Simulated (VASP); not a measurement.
Ta2CS2:

```
Ta S C
1.0
     3.28676    0.00000    0.00000
    -1.64338    2.84642    0.00000
     0.00000    0.00000    8.82369
Ta S C
2 2 1
Direct
  0.33333 0.66667 0.13417
  0.66667 0.33333 0.86583
  0.66667 0.33333 0.31588
  0.33333 0.66667 0.68412
  0.00000 0.00000 0.00000
```

The cell comes from a database or a generator and needn't be the stable form of this composition.

* Program: VASP 6.6.1
* Task: single point
* Functional: PBE
* Potentials or basis: VASP PAW PBE potentials, release 64 (Ta_pv, S, C)
* Cutoff: 520 eV
* k mesh: 9 × 9 × 3
* Occupations: fermi-dirac, width 0.05 eV
* Spin: no spin polarisation

On this cell: pressure 1.6 GPa; largest force 0.271 eV/Å; band gap on the k mesh none (metal or under the smearing width).

The same run follows on a disturbed copy (atoms moved at random, drawn with an rms of 0.05 Å):

```
Ta S C
1.0
     3.28676    0.00000    0.00000
    -1.64338    2.84642    0.00000
     0.00000    0.00000    8.82369
Ta S C
2 2 1
Direct
  0.33706 0.66426 0.13236
  0.66194 0.33122 0.87160
  0.67947 0.33536 0.31524
  0.32662 0.65209 0.68274
  0.98106 0.97985 0.99480
```

Task: What does the disturbed cell give?

Result: The energy (extrapolated to zero smearing) moves by +18.8 meV/atom; pressure 2.3 GPa; largest force 1.714 eV/Å; band gap on the k mesh none (metal or under the smearing width).

Forces on the atoms (eV/Å):
```
Ta  -0.210 -0.247  0.356
Ta  -0.038 -0.538 -1.627
S   -0.206 -0.135  0.086
S   -0.082  0.104  0.348
C    0.537  0.817  0.837
```

Stress tensor (GPa, compression positive):
```
 1.54  0.16 -1.07
 0.16  1.50 -0.71
-1.07 -0.71  3.81
```

Caveats: this functional lacks dispersion, which binds the layers, so the pressure and a relaxed spacing across them are unreliable (some runs).

Run times: of two timed runs behind this (PBE single point; inputs of 5 atoms), the shorter took 46 s of wall time and the longer 3.3 min, on one MPI rank of AMD EPYC 9R45 (Zen 5). Launch command: `mpirun -np 1 vasp_std > vasp.out`. The hosts were shared, so the times are rough.
